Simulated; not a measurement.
## A run on Ti4O5 that went wrong

Someone meant to compute Ti4O5 with PBE, plane waves and PAW and wrote this input.

```yaml
crystal:
  lattice:
    - [-3.3061679222, 3.3061679222, 2.0752854791]
    - [3.3061679222, -3.3061679222, 2.0752854791]
    - [3.3061679222, 3.3061679222, -2.0752854791]
  atoms:
    - { symbol: Ti, position: [0.6086975175, 0.2165475175, 0.825245035] }
    - { symbol: Ti, position: [0.2165475175, 0.3913024825, 0.60785] }
    - { symbol: Ti, position: [0.7834524825, 0.6086975175, 0.39215] }
    - { symbol: Ti, position: [0.3913024825, 0.7834524825, 0.174754965] }
    - { symbol: O, position: [0.908870145, 0.3107496375, 0.2196197825] }
    - { symbol: O, position: [0.3107496375, 0.091129855, 0.4018794925] }
    - { symbol: O, position: [0.6892503625, 0.908870145, 0.5981205075] }
    - { symbol: O, position: [0.091129855, 0.6892503625, 0.7803802175] }
    - { symbol: O, position: [0.5, 0.5, 0.0] }
basis:
  ecutwfc: 420
kpoints:
  mp_grid: { grid: [10, 10, 10] }
hamiltonian:
  xc: pbe
  hubbard: { sites: [{ species: Fe, l: d, u_eff: 4.0 }] }
scf:
  occupations: { method: gaussian, width: 0.1 }
output:
  forces: true
  stress: true
  eigenvalues: true
```

Command:

```bash
dft run input.yaml --threads 2 --pin off --max-ram 5120MiB --backend cpu --events-out ev --progress --plain --runs-dir out
```

Output, shortened:

```text
Error: inconsistent input (hamiltonian.hubbard.sites[].species, crystal.atoms): hamiltonian.hubbard: Fe is not a species of this cell
```

Question: Why did this happen?

Answer: The fault is a Hubbard U on a species that isn't in the cell. The entry names no atom of the cell. The cure is the entry removed.

The change to the input:

```diff
 hamiltonian:
-  hubbard: { sites: [{ species: Fe, l: d, u_eff: 4.0 }] }
```

With the mended input the run converges and gives a pressure of 2.58 GPa, a largest force of 0.119 eV/Å, no gap.

Time of the mended run: 75 s on 2 threads of Intel(R) Xeon(R) Processor @ 2.50GHz (Skylake/Cascade Lake), with other jobs on the host, peak memory 0.69 GiB.